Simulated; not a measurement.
Superlattices of relaxed bulk CoSi2 (Fm-3m, 12.49 Å³/atom, gap on the mesh 0.00 eV) and Si2Ni in the same structure; m/n counts planes of the exchanged element, first for CoSi2. Cell and atoms are relaxed, and the formation energy counts from both relaxed end members.

All numbers below come from DFT PBEsol, scalar-relativistic, plane waves, PAW.

Cutoff 420 eV, Gaussian smearing of 0.10 eV, energies at zero smearing, symmetry of each start kept, no spin polarisation.

| start | atoms | k mesh | formation energy (meV/atom) | volume (Å³/atom) |
| --- | --- | --- | --- | --- |
| 2/4 along [111] | 18 | 12×12×2 | -20.6 | 12.78 |
| 3/3 along [110] | 18 | 10×8×4 | -34.7 | 12.66 |
| 2/1 along [110] | 9 | 10×10×10 | -35.4 | 12.58 |
| 1/5 along [001] | 18 | 10×10×4 | -16.5 | 12.88 |

Zero in every row: gap on the mesh (eV).

Small energy differences in metals hang on the k mesh (about 10 mJ/m² or 1 to 2 meV/atom on the mesh of the relaxation).

Cost: 4 runs of about 31 core-minutes in all, on Arm Neoverse V2 (shared hosts).